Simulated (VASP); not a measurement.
# Cu3N (Pm-3m) in VASP: further runs

One crystal, Cu3N, is run at these levels: LDA, PBE; tasks: relaxation of cell and atoms.

Everything below comes from runs of VASP 6.6.1. Logs are shortened: lines on timing, memory, paths and dates and some standing lists are left out, and cuts for length are marked.

**1. Starting point**

Symmetry: Pm-3m, No. 221, cubic system. Conventional cell: a = 3.728 Å, b = 3.728 Å, c = 3.728 Å, α = 90.00°, β = 90.00°, γ = 90.00°. Around Cu (site symmetry 4/mmm) lie 2 N at 1.86 Å. N (site symmetry m-3m) has 6 Cu at 1.86 Å as nearest neighbours.

**2. Relaxation of cell and atoms, LDA**

Contents of INCAR:

```
PREC = Accurate
ENCUT = 600
EDIFF = 1E-7
ISMEAR = 1
SIGMA = 0.1
LREAL = False
LASPH = True
NELM = 80
ALGO = Normal
ISIF = 3
LWAVE = False
LCHARG = False
IBRION = 2
NSW = 90
EDIFFG = -0.005
KPAR = 2
```

Contents of KPOINTS:

```
regular mesh
0
Gamma
  10 10 10
```

Contents of POSCAR:

```
Cu3N                                    
1.0
    3.7281581007     -0.0000000000     -0.0000000000
   -0.0000000000      3.7281581007     -0.0000000000
    0.0000000000     -0.0000000000      3.7281581007
  Cu              N             
     3     1
Direct
     0.5000000000000000    0.0000000000000000    0.0000000000000000
     0.0000000000000000    0.5000000000000000    0.0000000000000000
     0.0000000000000000    0.0000000000000000    0.5000000000000000
     0.0000000000000000    0.0000000000000000    0.0000000000000000
```

Potentials or basis: VASP PAW LDA potentials, release 64 (Cu, N).

Run with:

```sh
> cat potpaw_LDA.64/Cu/POTCAR potpaw_LDA.64/N/POTCAR > POTCAR
> mpirun -np 2 vasp_std > vasp.out
```

OUTCAR:

```text
PREC = Accurate
   ENCUT = 600
   EDIFF = 1E-7
   ISMEAR = 1
   LREAL = False
   LASPH = True
   NELM = 80
   ISIF = 3
   IBRION = 2
   NSW = 90
   EDIFFG = -0.005

 ion  position               nearest neighbor table
   1  0.500  0.000  0.000-   4 1.86   4 1.86   2 2.64   3 2.64   2 2.64   2 2.64   3 2.64   3 2.64
                             3 2.64   2 2.64
   2  0.000  0.500  0.000-   4 1.86   4 1.86   1 2.64   3 2.64   1 2.64   3 2.64   3 2.64   3 2.64
                             1 2.64   1 2.64
   3  0.000  0.000  0.500-   4 1.86   4 1.86   1 2.64   1 2.64   2 2.64   2 2.64   2 2.64   2 2.64
                             1 2.64   1 2.64
   4  0.000  0.000  0.000-   1 1.86   2 1.86   3 1.86   3 1.86   2 1.86   1 1.86

  LATTYP: Found a simple cubic cell.
 ALAT       =     3.7281581007

  Lattice vectors:

 A1 = (   3.7281581007,   0.0000000000,   0.0000000000)
 A2 = (   0.0000000000,   3.7281581007,   0.0000000000)
 A3 = (   0.0000000000,   0.0000000000,   3.7281581007)

Analysis of symmetry for initial positions (statically):
=====================================================================
 Subroutine PRICEL returns:
 Original cell was already a primitive cell.

 Routine SETGRP: Setting up the symmetry group for a
 simple cubic supercell.

 Subroutine GETGRP returns: Found 48 space group operations
 (whereof 48 operations were pure point group operations)
 out of a pool of 48 trial point group operations.

The static configuration has the point symmetry O_h .

Analysis of symmetry for dynamics (positions and initial velocities):
=====================================================================
 Subroutine PRICEL returns:
 Original cell was already a primitive cell.

 Routine SETGRP: Setting up the symmetry group for a
 simple cubic supercell.

 Subroutine GETGRP returns: Found 48 space group operations
 (whereof 48 operations were pure point group operations)
 out of a pool of 48 trial point group operations.

The dynamic configuration has the point symmetry O_h .

 Subroutine INISYM returns: Found 48 space group operations
 (whereof 48 operations are pure point group operations),
 and found     1 'primitive' translations

----------------------------------------------------------------------------------------

                                     Primitive cell

  volume of cell :      51.8183

  direct lattice vectors                    reciprocal lattice vectors
     3.728158101  0.000000000  0.000000000     0.268228968  0.000000000  0.000000000
[... 90 lines left out ...]
   EDIFF  = 0.1E-06   stopping-criterion for ELM
   LREAL  =      F    real-space projection
   EDIFFG = -.5E-02   stopping-criterion for IOM
   NSW    =     90    number of steps for IOM
   IBRION =      2    ionic relax: 0-MD 1-quasi-New 2-CG
   NFREE  =      1    steps in history (QN), initial steepest desc. (CG)
   ISIF   =      3    stress and relaxation
   ISYM   =      2    0-nonsym 1-usesym 2-fastsym
   POTIM  = 0.5000    time-step for ionic-motion
   TEBEG  =    0.0;   TEEND  =   0.0 temperature during run
   PSTRESS=    0.0 pullay stress
   NELECT =      38.0000    total number of electrons
   NUPDOWN=      -1.0000    fix difference up-down
   EMIN   =  10.00;   EMAX   =-10.00  energy-range for DOS
   EFERMI =   0.00;   METHOD = LEGACY
   ISMEAR =     1;   SIGMA  =   0.10  broadening in eV -4-tet -1-fermi 0-gaus
   EFERMI_NEDOS =   21; number of points for ismear=-14 and -15
   IALGO  =     38    algorithm
   IMIX   =      4    mixing-type and parameters
     AMIX     =   0.40;   BMIX     =  1.00
     AMIX_MAG =   1.60;   BMIX_MAG =  1.00
  volume/ion in A,a.u.               =      12.95        87.42
  Fermi-wavevector in a.u.,A,eV,Ry     =   1.476301  2.789805 29.653434  2.179466
  Thomas-Fermi vector in A             =   2.590845
   LORBIT       =      0    0 simple, 1 ext, 2 COOP (PROOUT), +10 PAW based schemes
   GGA     = CA    functional components
   LHFCALC =     F    Hartree Fock is set to
   AEXX    =    0.0000 exact exchange contribution
   IVDW    =     0    specifies the selected vdW correction
   LEPSILON=     F    determine dielectric tensor
   LRPA    =     F    only Hartree local field effects (RPA)
 conjugate gradient relaxation of ions
 non-spin polarized calculation
 Methfessel and Paxton  Order N= 1 SIGMA  =   0.10
  energy-cutoff  :      600.00
  volume of cell :       51.82
 maximum number of plane-waves:      1763
 NGX is ok and might be reduce to    30
   NGX = 15   NGY = 15   NGZ = 15

 number of electron      38.0000067 magnetization

 Free energy of the ion-electron system (eV)
  ---------------------------------------------------
  ext. energy  EPLUGINS =         0.00000000
  ---------------------------------------------------
  free energy    TOTEN  =       -22.17126316 eV

  energy without entropy =      -22.17106670  energy(sigma->0) =      -22.17119768

 E-fermi :   5.4020     XC(G=0): -11.5331

 val. band max:        5.4013760749   @ k =   0.5000   0.5000   0.5000
 cond. band min:       5.4398187485   @ k =   0.5000   0.5000   0.1000
 fundamental gap:      0.0384426737
 Fermi energy:         5.4020412371

 k-point     1 :       0.0000    0.0000    0.0000
  band No.  band energies     occupation
      1     -11.8695      2.00000
      2      -0.3155      2.00000
      3       0.2293      2.00000
      4       0.2293      2.00000
      5       0.2293      2.00000
      6       1.0968      2.00000
[... 613 lines left out ...]
     22      10.5470      0.00000
     23      11.9920      0.00000

 [... further k-points ...]
[... 5 lines left out ...]
  --------------------------------------------------------------------------------------
  -------------------------------------------------------------------------------------
  Total       -0.0073769     -0.0073769     -0.0073769      0.0000000      0.0000000     -0.0000000
  in kB       -0.2280875     -0.2280875     -0.2280875      0.0000000      0.0000000     -0.0000000
  external PRESSURE =      -0.2280875 kB  Pullay stress =       0.0000000 kB

 VOLUME and BASIS-vectors are now :
 -----------------------------------------------------------------------------
  energy-cutoff  :      600.00
  volume of cell :       51.82
      direct lattice vectors                 reciprocal lattice vectors
     3.728158101  0.000000000  0.000000000     0.268228968  0.000000000  0.000000000
     0.000000000  3.728158101  0.000000000     0.000000000  0.268228968  0.000000000
     0.000000000  0.000000000  3.728158101     0.000000000  0.000000000  0.268228968

 POSITION                                       TOTAL-FORCE (eV/Angst)
 -----------------------------------------------------------------------------------
      1.86408      0.00000      0.00000         0.000000      0.000000      0.000000
      0.00000      1.86408      0.00000         0.000000      0.000000      0.000000
      0.00000      0.00000      1.86408         0.000000      0.000000      0.000000
      0.00000      0.00000      0.00000         0.000000      0.000000      0.000000
 -----------------------------------------------------------------------------------
    total drift:                                0.000000      0.000000      0.000000

  FREE ENERGIE OF THE ION-ELECTRON SYSTEM (eV)
  ---------------------------------------------------
  free  energy   TOTEN  =       -22.1712631650 eV

  energy  without entropy=      -22.1710667025  energy(sigma->0) =      -22.17119768

 reached required accuracy - stopping structural energy minimisation
```

OSZICAR:

```text
N       E                     dE             d eps       ncg     rms          rms(c)
DAV:   1     0.303901746781E+03    0.30390E+03   -0.19627E+04  2584   0.302E+03
DAV:   2     0.111770209981E+02   -0.29272E+03   -0.28537E+03  2576   0.438E+02
DAV:   3    -0.257315048921E+02   -0.36909E+02   -0.35935E+02  3743   0.192E+02
DAV:   4    -0.270950938063E+02   -0.13636E+01   -0.13566E+01  3802   0.400E+01
DAV:   5    -0.271080569411E+02   -0.12963E-01   -0.12960E-01  3905   0.409E+00    0.162E+01
DAV:   6    -0.245516596460E+02    0.25564E+01   -0.53400E+01  3445   0.169E+02    0.993E+00
DAV:   7    -0.221902166479E+02    0.23614E+01   -0.11605E+01  3105   0.912E+01    0.269E+00
DAV:   8    -0.222113507634E+02   -0.21134E-01   -0.91596E-01  3649   0.804E+00    0.147E+00
DAV:   9    -0.221733164055E+02    0.38034E-01   -0.43042E-02  3683   0.349E+00    0.374E-01
DAV:  10    -0.221717761049E+02    0.15403E-02   -0.16189E-02  3708   0.235E+00    0.144E-01
DAV:  11    -0.221713410117E+02    0.43509E-03   -0.31523E-03  4216   0.864E-01    0.537E-02
DAV:  12    -0.221712636413E+02    0.77370E-04   -0.53439E-04  4496   0.267E-01    0.226E-02
DAV:  13    -0.221712633116E+02    0.32970E-06   -0.42444E-05  3665   0.944E-02    0.698E-03
DAV:  14    -0.221712632149E+02    0.96615E-07   -0.36814E-06  3866   0.195E-02    0.233E-03
DAV:  15    -0.221712631650E+02    0.49945E-07   -0.43711E-07  2681   0.134E-02
   1 F= -.22171263E+02 E0= -.22171198E+02  d E =-.221713E+02
```

Run time: 30 s. Hardware: 2 MPI ranks of Intel Xeon Platinum 8488C (Sapphire Rapids), shared host; peak memory 0.18 GiB.

What came out:

* Free energy: -22.1713 eV
* Pressure after relaxing: 0.0 GPa
* Band gap on the k mesh: none (metal or under the smearing width)

Final structure:
```cif
data_structure
_symmetry_space_group_name_H-M 'P 1'
_symmetry_Int_Tables_number 1
_cell_length_a 3.7282
_cell_length_b 3.7282
_cell_length_c 3.7282
_cell_angle_alpha 90.000
_cell_angle_beta 90.000
_cell_angle_gamma 90.000
_cell_volume 51.82
loop_
_atom_site_label
_atom_site_type_symbol
_atom_site_fract_x
_atom_site_fract_y
_atom_site_fract_z
_atom_site_occupancy
Cu1 Cu 0.50000 0.00000 0.00000 1
Cu2 Cu 0.00000 0.50000 0.00000 1
Cu3 Cu 0.00000 0.00000 0.50000 1
N1 N 0.00000 0.00000 0.00000 1
```

Caveat: the relaxation stopped at its first step, so nothing moved; the run has no spin polarisation.

**3. Relaxation of cell and atoms, PBE**

This run uses another cell than the first one, of 13.79 Å³/atom, 1.065 times its volume.

Contents of INCAR:

```
  PREC = Accurate
  ENCUT = 600
  EDIFF = 1E-6
  ISMEAR = 1
  SIGMA = 0.1
  LREAL = F
  LASPH = T
  NELM = 80
  ALGO = Normal
  ISIF = 3
  LWAVE = F
  LCHARG = F
  GGA = PE
  IBRION = 2
  NSW = 90
  EDIFFG = -0.01
  KPAR = 2
```

KPOINTS is that of step 2.

Contents of POSCAR:

```
Cu3N
1.0
    3.8070000000      0.0000000000      0.0000000000
    0.0000000000      3.8070000000      0.0000000000
    0.0000000000      0.0000000000      3.8070000000
Cu N
3 1
Direct
    0.5000000000      0.0000000000      0.0000000000
    0.0000000000      0.5000000000      0.0000000000
    0.0000000000      0.0000000000      0.5000000000
    0.0000000000      0.0000000000      0.0000000000
```

Potentials or basis: VASP PAW PBE potentials, release 64 (Cu, N).

Run with:

```sh
> cat potpaw_PBE.64/Cu/POTCAR potpaw_PBE.64/N/POTCAR > POTCAR
> mpirun -np 2 vasp_std > vasp.out
```

Run time: 62 s. Hardware: 2 MPI ranks of AMD EPYC 9R14 (Zen 4), shared host; peak memory 0.19 GiB.

The run converged. Its results:

```
Free energy                            : -18.3916 eV
Relaxed volume                         : 14.08 Å³/atom
Relaxed cell                           : a = 3.833 Å, b = 3.833 Å, c = 3.833 Å, α = 90.00°, β = 90.00°, γ = 90.00°
Space group after relaxing (to 0.05 Å) : Pm-3m (No. 221)
Energy gained by relaxing              : 2.2 meV/atom
Ionic steps                            : 3
Pressure after relaxing                : 0.0 GPa
Band gap on the k mesh                 : 0.26 eV, indirect (least direct gap 0.80 eV)
```

Step by step:
```csv
step,energy change (eV),largest force (eV/Å),pressure (GPa),volume (Å³)
1,0.0000,0.0000,2.55,55.18
2,-0.0064,0.0000,-1.19,56.95
3,-0.0088,0.0000,-0.04,56.32
```

Final structure:
```
Cu N
1.0
     3.83315    0.00000    0.00000
     0.00000    3.83315    0.00000
     0.00000    0.00000    3.83315
Cu N
3 1
Direct
  0.50000 0.00000 0.00000
  0.00000 0.50000 0.00000
  0.00000 0.00000 0.50000
  0.00000 0.00000 0.00000
```

Levels at points of the mesh, in eV from the valence-band top:
| k point | band 16 | band 17 | band 18 | band 19 | band 20 | band 21 | band 22 | band 23 |
| --- | --- | --- | --- | --- | --- | --- | --- | --- |
| (0.00, 0.00, 0.00) | -1.78 | -1.78 | -1.78 | -1.74 | 0.96 | 5.23 | 5.23 | 6.59 |
| (0.50, 0.00, 0.00) | -2.12 | -1.78 | -1.37 | -1.37 | 1.53 | 3.32 | 6.68 | 7.18 |
| (0.50, 0.50, 0.00) | -2.09 | -1.04 | -1.04 | -0.66 | 0.26 | 3.51 | 4.80 | 4.80 |
| (0.50, 0.50, 0.50) | -1.82 | 0.00 | 0.00 | 0.00 | 0.88 | 0.88 | 0.88 | 6.15 |

A k mesh can miss the band edges. PBE usually gives volumes a little too large and moduli too small.

**4. Relaxation of cell and atoms, PBE**

This run uses another cell than the first one, of 14.08 Å³/atom, 1.087 times its volume.

Changes to INCAR since step 3:

```diff
@@ -2,3 +2,3 @@
   ENCUT = 600
-  EDIFF = 1E-6
+  EDIFF = 1E-7
   ISMEAR = 1
@@ -15,3 +15,3 @@
   NSW = 90
-  EDIFFG = -0.01
+  EDIFFG = -0.005
   KPAR = 2
```

KPOINTS is that of step 3.

Contents of POSCAR:

```
Cu3N                                    
1.0
    3.8331530171     -0.0000000000     -0.0000000000
   -0.0000000000      3.8331530171     -0.0000000000
    0.0000000000     -0.0000000000      3.8331530171
  Cu              N             
     3     1
Direct
     0.5000000000000000    0.0000000000000000    0.0000000000000000
     0.0000000000000000    0.5000000000000000    0.0000000000000000
     0.0000000000000000    0.0000000000000000    0.5000000000000000
     0.0000000000000000    0.0000000000000000    0.0000000000000000
```

Run with:

```sh
> cat potpaw_PBE.64/Cu/POTCAR potpaw_PBE.64/N/POTCAR > POTCAR
> mpirun -np 2 vasp_std > vasp.out
```

It took 32 s on 2 MPI ranks of AMD EPYC 9R14 (Zen 4), shared host; peak memory 0.19 GiB.

Results (log left out):

| Item | Value |
| --- | --- |
| Free energy | -18.3925 eV |
| Pressure after relaxing | 0.0 GPa |
| Band gap on the k mesh | 0.26 eV, indirect (least direct gap 0.80 eV) |

Final structure:
```xyz
4
Lattice="3.8332 0.0000 0.0000 0.0000 3.8332 0.0000 0.0000 0.0000 3.8332" Properties=species:S:1:pos:R:3 pbc="T T T"
Cu    1.9166    0.0000    0.0000
Cu    0.0000    1.9166    0.0000
Cu    0.0000    0.0000    1.9166
N     0.0000    0.0000    0.0000
```

Levels at points of the mesh, in eV from the valence-band top:
```
           k point  band 15  band 16  band 17  band 18  band 19  band 20  band 21  band 22  band 23
(0.00, 0.00, 0.00)    -2.30    -1.78    -1.78    -1.78    -1.74     0.96     5.23     5.23     6.59
(0.50, 0.00, 0.00)    -2.29    -2.12    -1.78    -1.37    -1.37     1.53     3.32     6.68     7.18
(0.50, 0.50, 0.00)    -2.34    -2.09    -1.04    -1.04    -0.66     0.26     3.51     4.80     4.80
(0.50, 0.50, 0.50)    -1.82    -1.82     0.00     0.00     0.00     0.88     0.88     0.88     6.15
```

Caveat: the relaxation stopped at its first step, so nothing moved.
